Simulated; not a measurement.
The system is EuAl4.

```
CELL_PARAMETERS angstrom
-2.16794 2.16794 5.59596
2.16794 -2.16794 5.59596
2.16794 2.16794 -5.59596
ATOMIC_POSITIONS crystal
Eu 0.00000 0.00000 0.00000
Al 0.38578 0.38578 0.00000
Al 0.61422 0.61422 0.00000
Al 0.25000 0.75000 0.50000
Al 0.75000 0.25000 0.50000
```

The cell is a database's computed one.

Alike in all runs: program unnamed; functional PBE; potentials or basis built-in PAW; cutoff 420 eV (not typed: the program's choice for these potentials); k mesh 7 × 7 × 7; occupations fermi-dirac, width 0.05 eV.

**Question.** Only the start or the spin constraint differs. Which run ends lowest in energy?
A. collinear spin, ferromagnetic start of up to 7 μB; fixed moment 7
B. collinear spin, ferromagnetic start of up to 5.2 μB; fixed moment 5.2
C. collinear spin, ferromagnetic start of up to 10.5 μB; fixed moment 10.5
D. collinear spin, ferromagnetic start of up to 8.8 μB; fixed moment 8.8
E. collinear spin, ferromagnetic start of up to 1.8 μB; fixed moment 1.8
F. collinear spin, ferromagnetic start of up to 3.5 μB; fixed moment 3.5

**Answer.** A.

```tsv
start	free energy over the lowest (meV/atom)	net moment (μB)	site or absolute moments (μB)	gap
collinear spin, ferromagnetic start of up to 10.5 μB; fixed moment 10.5	523.7	10.50	Eu +7.18; Al +0.25	-
collinear spin, ferromagnetic start of up to 1.8 μB; fixed moment 1.8	898.2	1.80	Eu +5.72; Al -0.32, -0.33	-
collinear spin, ferromagnetic start of up to 3.5 μB; fixed moment 3.5	458.4	3.50	Eu +6.09; Al -0.22	-
collinear spin, ferromagnetic start of up to 5.2 μB; fixed moment 5.2	136.2	5.20	Eu +6.44; Al -0.12	-
collinear spin, ferromagnetic start of up to 7 μB; fixed moment 7	0.0	7.00	Eu +6.78; Al -0.01	-
collinear spin, program default start; fixed moment 0	1376.0	0.00	-	-
collinear spin, ferromagnetic start of up to 14 μB; fixed moment 14	1676.9	14.00	Eu +7.48; Al +0.52, +0.55	-
collinear spin, ferromagnetic start of up to 8.8 μB; fixed moment 8.8	169.1	8.80	Eu +7.01; Al +0.13, +0.11	-
```

All polarised runs hold their moment fixed, so the table maps the energy against it. A still lower state may exist.

Caveats: spin-orbit coupling is left out, which moves the levels of the heavy elements; the total moment is fixed, so each spin has its own Fermi level; without U or exact exchange the f levels are misplaced, which can close gaps and shift moments and volumes.

Cost: 8 timed runs behind this (PBE single point; inputs of 5 atoms) took 8.2 to 24 s of wall time each (median 11 s), on 2 threads of Arm Neoverse V1. Launch command: `dft run input.yaml --threads 2 --pin off --max-ram 5632MiB --backend cpu --events-out ev --progress --plain --runs-dir out`. The hosts were shared, so the times are rough. The program was a development build.
